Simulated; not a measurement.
## Run times of several calculations on ZrO₂

Cell: 12 atoms, space group Pca2_1, a = 5.260 Å, b = 5.068 Å, c = 5.077 Å, α = 90.00°, β = 90.00°, γ = 90.00°.

All runs are DFT with the program on 1 thread of Arm Neoverse V1 (aarch64; 8 cores open to the job, memory cap 3.0 GiB, no GPU), a shared host.

(1) Rank the runs by wall time, shortest first.
A. core holes on 3 sites, PBE, 420 eV, 3×3×3 k-points, fixed occupations, 24 atoms
B. dielectric tensor by linear response, PBE, 420 eV, 4×4×4 k-points, fixed occupations
C. relaxation of the ions, PBE, 420 eV, 4×4×4 k-points, smearing 0.02 eV

Answers

(1) C (85 s, 0.51 GiB), B (5.9 min, 1.2 GiB), A (11 min, 1.1 GiB).
